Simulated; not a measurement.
# Stability checks on a candidate for TiMo

The cell was found from a structure generator's guess, not taken from experiment.

The calculation used DFT PBE, scalar-relativistic, plane waves, PAW. Settings of the last relaxation (2-atom cell): 420 eV, 18×18×18 k points, Gaussian smearing of 0.10 eV, no spin polarisation.

```cif
data_structure
_symmetry_space_group_name_H-M 'P 1'
_symmetry_Int_Tables_number 1
_cell_length_a 3.1649
_cell_length_b 3.1649
_cell_length_c 3.1649
_cell_angle_alpha 90.000
_cell_angle_beta 90.000
_cell_angle_gamma 90.000
_cell_volume 31.70
loop_
_atom_site_label
_atom_site_type_symbol
_atom_site_fract_x
_atom_site_fract_y
_atom_site_fract_z
_atom_site_occupancy
Ti1 Ti 0.50000 0.50000 0.50000 1
Mo1 Mo 0.00000 0.00000 0.00000 1
```

Formation energies are uncorrected and refer to the elements' standard structures at the same level.

**Question.** These tests were run: energy against the elements; random kick, then relaxation without symmetry; phonons at Γ; elastic tensor. What do they show?

**Answer.**

```tsv
test	result
energy against the elements	−0.03 eV/atom
random kick, then relaxation without symmetry	returns
phonons at Γ	lowest optical mode 243 cm⁻¹
elastic tensor	least eigenvalue 16 GPa
```

It fails none of these tests outright. Whether a mixture of other phases lies lower isn't tested here. Phonons away from Γ weren't computed. Undecided within the accuracy: energy against the elements and elastic tensor.

For metals, differences of a few meV/atom aren't resolved. The kick test ran on a coarse mesh. The run for the phonons used a 20×20×20 k mesh and Fermi–Dirac smearing of 0.15 eV. The run for the elastic tensor used a 20×20×20 k mesh and Fermi–Dirac smearing of 0.15 eV. Another cell of TiMo relaxed alike, in Cmmm (a Materials Project cell), lies 47 meV/atom lower, so this cell isn't the stable form at this level.

Wall-clock times, where recorded: PBE single point (2 runs, 2 atoms), 1.7 to 4.3 s each; PBE cell relaxation (3 runs, 2 atoms), 8.2 s to 3 min each; PBE phonon run, 90 s; PBE elastic-constant run (2 atoms), 3.2 min. They ran on one thread of Intel Xeon at 2.7 GHz. Launch command: `dft run input.yaml --threads 1 --pin off --max-ram 2560MiB --backend cpu --events-out ev --progress --plain --runs-dir out`. Each time covers all that its run computed. The hosts were shared, so the times are rough. The program was a development build.
